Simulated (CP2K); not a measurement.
MnAu under changes of volume

One of the cells (16.827 Å³/atom); the others are scaled copies at fixed shape and fractional positions:

```
Au Mn
1.0
     3.18872    0.00000    0.00000
     0.00000    3.18872    0.00000
     0.00000    0.00000    3.30986
Au Mn
1 1
Cartesian
  0.0000 0.0000 0.0000
  1.5944 1.5944 1.6549
```

The cell comes from a database or a generator and needn't be the stable form of this composition.

```yaml
Program: CP2K 2026.2
Functional: PBE
Potentials_or_basis: POTENTIAL_UZH Au GTH-PBE-q11, Mn GTH-PBE-q15; TZVP-MOLOPT-PBE-GTH basis
Density_cutoff: 6803 eV
k_mesh: 8 × 8 × 8
Occupations: fermi-dirac, width 0.05 eV
Spin: collinear spin, ferromagnetic start
Starting_moments: "[0.0, 4.0] μB"
```

```tsv
volume (Å³/atom)	energy over the lowest point (meV/atom)	pressure (GPa)	moment (μB per cell)
15.818	43.26	10.8	4.06
16.154	23.85	7.7	4.12
16.491	10.58	5.0	4.16
16.827	?	?	?
17.164	0.00	0.2	4.23
17.500	1.64	-1.8	4.26
17.837	7.29	-3.6	4.28
```

Q: What does the run at 16.827 Å³/atom give?

A: Energy over the lowest point 2.81 meV/atom; pressure 2.5 GPa; moment 4.20 μB per cell.

Worked out: A Birch-Murnaghan fit of order 3 (a polynomial in V^(-2/3)) to the other rows has its minimum at 17.20 Å³/atom with B0 = V·E''(V) = 107 GPa and B' = 4.5 at fixed shape and positions, which overstates the stiffness. It gives 2.82 meV/atom at 16.827 Å³/atom, against the run's 2.81, and -dE/dV = 2.5 GPa, against 2.5. A parabola through the other rows of the moment, of slope 0.107 μB per Å³/atom there, gives 4.20 μB, against the run's 4.20.

Energies are extrapolated to zero smearing.

Caveats: with these potentials and basis sets, volumes of gold and of layered tellurides can stand 1.5 % and more from those of plane-wave programs; the basis of atomic orbitals isn't converged, which shifts pressures, moduli and gaps.

Cost: 7 timed runs behind this (PBE single point; inputs of 2 atoms) took 3.3 to 5.5 min of wall time each (median 4.3 min), on one thread of Arm Neoverse V1. Launch command: `OMP_NUM_THREADS=1 cp2k.psmp -i mnau_eos.inp -o mnau_eos.out`. The hosts were shared, so the times are rough.
